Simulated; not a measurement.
MnNi3: equation of state with r2SCAN

MnNi3:

```
CELL_PARAMETERS angstrom
3.59300 0.00000 0.00000
0.00000 3.59300 0.00000
0.00000 0.00000 3.59300
ATOMIC_POSITIONS crystal
Ni 0.50000 0.50000 0.00000
Ni 0.50000 0.00000 0.50000
Ni 0.00000 0.50000 0.50000
Mn 0.00000 0.00000 0.00000
```

```yaml
Program: an electronic-structure code
Task: equation of state
Functional: r2SCAN
Potentials_or_basis: built-in PAW
Cutoff: 500 eV
Density_cutoff: 2000 eV
k_mesh: 7 × 7 × 7
Occupations: fermi-dirac, width 0.05 eV
Spin: collinear spin, ferromagnetic start
Starting_moments: "[1.0, 1.0, 1.0, 4.0] μB"
```

```yaml
Equilibrium_volume: 11.15 Å³/atom
Bulk_modulus: 180 GPa
Pressure_derivative_of_the_bulk_modulus: "4.5 (rough: it moves with the points fitted)"
```

Energy against volume, from the lowest point:
```tsv
volume (Å³/atom)	energy (meV/atom)
10.900	3.33
11.132	0.00
11.364	2.23
11.596	9.32
11.828	20.71
12.060	35.98
12.292	54.78
```

All runs of the series together: 2.5 min on 2 threads of Arm Neoverse V1, on a shared host.

Caveat: the magnetic or orbital state may not be the lowest; the PAW data sets were made with another functional, which shifts forces and pressure a little.
